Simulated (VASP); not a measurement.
The system is Cu2O (Cuprite).

```
Cu O
1.0
     4.26000    0.00000    0.00000
     0.00000    4.26000    0.00000
     0.00000    0.00000    4.26000
Cu O
4 2
Cartesian
  3.1950 1.0650 3.1950
  3.1950 3.1950 1.0650
  1.0650 3.1950 3.1950
  1.0650 1.0650 1.0650
  2.1300 2.1300 2.1300
  0.0000 0.0000 0.0000
```

```yaml
Program: VASP 6.6.1
Task: relaxation of cell and atoms
Functional: RPBE
Dispersion: D3
Potentials_or_basis: VASP PAW PBE potentials, release 64 (Cu, O)
Cutoff: 600 eV
k_mesh: 6 × 6 × 6
Occupations: fermi-dirac, width 0.05 eV
Spin: no spin polarisation
```

At the start: pressure 5.8 GPa; volume 12.88 Å³/atom.

How do energy, volume and symmetry change on relaxing?

Over 3 steps the energy falls by 11.4 meV/atom and the volume is 13.56 Å³/atom (+5.2 %); space group Pn-3m (No. 224, to 0.05 Å).

Step by step:
```tsv
step	energy change (eV)	largest force (eV/Å)	pressure (GPa)	volume (Å³)
1	0.0000	0.0000	5.81	77.31
2	-0.0626	0.0000	-1.41	82.66
3	-0.0685	0.0000	0.07	81.35
```

Final structure:
```xyz
6
Lattice="4.3329 0.0000 0.0000 0.0000 4.3329 0.0000 0.0000 0.0000 4.3329" Properties=species:S:1:pos:R:3 pbc="T T T"
Cu    3.2497    1.0832    3.2497
Cu    3.2497    3.2497    1.0832
Cu    1.0832    3.2497    3.2497
Cu    1.0832    1.0832    1.0832
O     2.1665    2.1665    2.1665
O     0.0000    0.0000    0.0000
```

Caveat: the PAW data sets were made with another functional, which shifts forces and pressure a little.

The RPBE+D3 cell relaxation behind this (6 atoms in its input) took 2.2 min of wall time on one MPI rank of Intel Xeon Platinum 8488C (Sapphire Rapids). Launch command: `mpirun -np 1 vasp_std > vasp.out`. The host was shared with other jobs, which can slow a run.
